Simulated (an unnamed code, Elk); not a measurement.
## Where the states of LaMg lie

```
La Mg
1.0
     3.97752    0.00000    0.00000
     0.00000    3.97752    0.00000
     0.00000    0.00000    3.97752
La Mg
1 1
Cartesian
  1.9888 1.9888 1.9888
  0.0000 0.0000 0.0000
```

Structure from Materials Project entry mp-1104 (possibly hypothetical), not relaxed further.

No spin–orbit coupling, which matters for the heavy atoms here.

These are results of Elk 11.2.3 with local patches, DFT, PBE, all-electron APW+lo, Dirac cores, scalar-relativistic bands, not measurements.

Sampling and basis: a Γ-centred 8×8×8 k mesh, Fermi–Dirac smearing of 0.0544 eV, R·Kmax = 8 on the mean sphere radius, lmax = 10, no spin polarisation; local orbitals for empty d or f shells were added to the species files; the unnamed code's LAPW agrees with Elk's plain run of this crystal in finding no gap (where the two part, Elk's levels and gaps are left out).

Task: Which of the resolved shells contributes most within 0.3 eV of the Fermi level?

Result: La d, with 26 % of all states there; La f follows with 6 %.

Task: Tabulate the density of states.

Result: States per eV and cell, averaged over 0.4 eV, from -4.8 to 5.9 eV, with energies (bin centres) from the Fermi level; empty bins are left out. The partial columns, the largest 4 alone, are parts inside the muffin-tin spheres by angular momentum, or the part between the spheres (interstitial), summed over atoms of an element.
```csv
E (eV),total,La f,interstitial,La d,Mg p
-4.7,0.06,0.00,0.04,0.00,0.00
-4.3,0.18,0.00,0.14,0.00,0.00
-3.9,0.30,0.00,0.22,0.00,0.00
-3.5,0.43,0.00,0.32,0.01,0.00
-3.1,0.69,0.00,0.50,0.03,0.01
-2.7,1.73,0.01,1.19,0.16,0.01
-2.3,1.48,0.01,1.00,0.17,0.02
-2.0,0.39,0.00,0.26,0.06,0.01
-1.6,0.42,0.00,0.30,0.05,0.02
-1.2,1.36,0.02,0.94,0.23,0.08
-0.8,2.54,0.05,1.71,0.48,0.14
-0.4,2.27,0.06,1.45,0.55,0.10
0.0,2.27,0.12,1.38,0.61,0.09
0.4,1.51,0.13,0.89,0.36,0.07
0.7,2.50,0.52,1.18,0.65,0.05
1.1,4.77,2.13,1.58,0.85,0.08
1.5,15.61,12.70,1.96,0.75,0.10
1.9,16.12,13.80,1.45,0.72,0.06
2.3,5.73,3.37,1.18,1.02,0.07
2.7,3.28,0.84,1.16,1.11,0.04
3.1,2.21,0.35,0.87,0.85,0.03
3.4,1.21,0.12,0.48,0.53,0.01
3.8,0.48,0.04,0.21,0.19,0.01
4.2,0.45,0.06,0.23,0.07,0.01
4.6,0.69,0.08,0.31,0.18,0.04
5.0,2.04,0.15,0.77,0.88,0.11
5.4,2.28,0.12,0.81,1.11,0.11
5.8,1.59,0.07,0.65,0.60,0.08
```

Wall-clock times with 2 atoms in the input: unnamed code, 7.5 s on one thread (processor not recorded). The unnamed code was a development build.
